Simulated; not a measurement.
# LaAlGe

Computed with an electronic-structure code (plane waves, PAW, 420 eV cutoff): PBE with spin–orbit coupling, two-component spinors, Γ-centred 10×10×10 mesh, 0.05 eV Gaussian smearing. The datasets are the program's generated set soft_2.

```
La Al Ge
1.0
    -2.18624    2.18624    7.42980
     2.18624   -2.18624    7.42980
     2.18624    2.18624   -7.42980
La Al Ge
2 2 2
Direct
  0.74940 0.74940 0.00000
  0.49940 0.99940 0.50000
  0.33286 0.33286 0.00000
  0.08286 0.58286 0.50000
  0.16604 0.16604 0.00000
  0.91604 0.41604 0.50000
```

The chain of runs began from a cell as deposited in COD, expanded in volume.

The run above is the reference. The same cell was run again with other input settings; several of them aren't fit for production, so the rows show the settings' effect and aren't properties of the material.

```tsv
keys changed	outcome	ΔE (meV/atom)	P (GPa)	gap on the mesh (eV)	cell moment (μB)	largest force component (eV/Å)	SCF iterations	rough core-seconds	new warnings
none (reference)	converged	0.0	0.0	metal	0.00 (no moment typed)	0.001	–	–	–
hamiltonian.hubbard: {"sites": [{"species": "La", "l": "f", "u_eff": 5.0}], "double_counting": "fll"}; basis.ecutwfc: 420 → "40.4 Ry"; hamiltonian.xc: "pbe" → "r2scan"	converged	–	0.0	metal	0.00 (no moment typed)	0.045	9	280	filled band counts differ across k points
kpoints.mp_grid.grid: [10, 10, 10] → [8, 8, 8]	converged	0.2	0.0	metal	0.00 (no moment typed)	0.004	9	60	–
basis.xc_grid: 3; scf.convergence.dr2_threshold: 1e-06	converged	0.0	0.0	metal	0.00 (no moment typed)	0.001	8	100	force scf threshold loose; stress scf threshold loose
scf.convergence.dr2_threshold: 0.0001	converged	0.0	0.0	metal	0.00 (no moment typed)	0.001	7	150	force scf threshold loose; stress scf threshold loose
```

These changes also left energy (to 0.1 meV/atom), pressure, gap, moment and forces as in the reference: scf.lower_state_search: "light".

ΔE is the energy with the smearing extrapolated to zero. It is left out where the change alters the Hamiltonian or the spin treatment. The varied runs start from atomic densities (corrected by the program's trained start where that serves), with the default search for lower states unless a row changes it.

Task: What happens with these changes: hamiltonian.xc: "pbe" → "rpbe"; basis.ecutwfc: 420 → "450 eV"?

Result: outcome converged, P (GPa) 1.7, gap on the mesh (eV) metal, cell moment (μB) 0.00 (no moment typed), largest force component (eV/Å) 0.004, SCF iterations 9, rough core-seconds 110.

Task: What happens with these changes: kpoints.mp_grid.shift: [0.5, 0.5, 0.5]?

Result: outcome converged, ΔE (meV/atom) -0.1, P (GPa) 0.0, gap on the mesh (eV) metal, cell moment (μB) 0.00 (no moment typed), largest force component (eV/Å) 0.008, SCF iterations 9, rough core-seconds 150.

2 further runs (cut off, refused for memory, with changed atoms or starts, or in doubt) are left out.

Hardware used for the timed runs behind this: 4 threads of AMD EPYC 9R45 (Zen 5) or Intel Xeon Platinum 8259CL (Skylake/Cascade Lake). The hosts were shared with other jobs. The program was a development build.
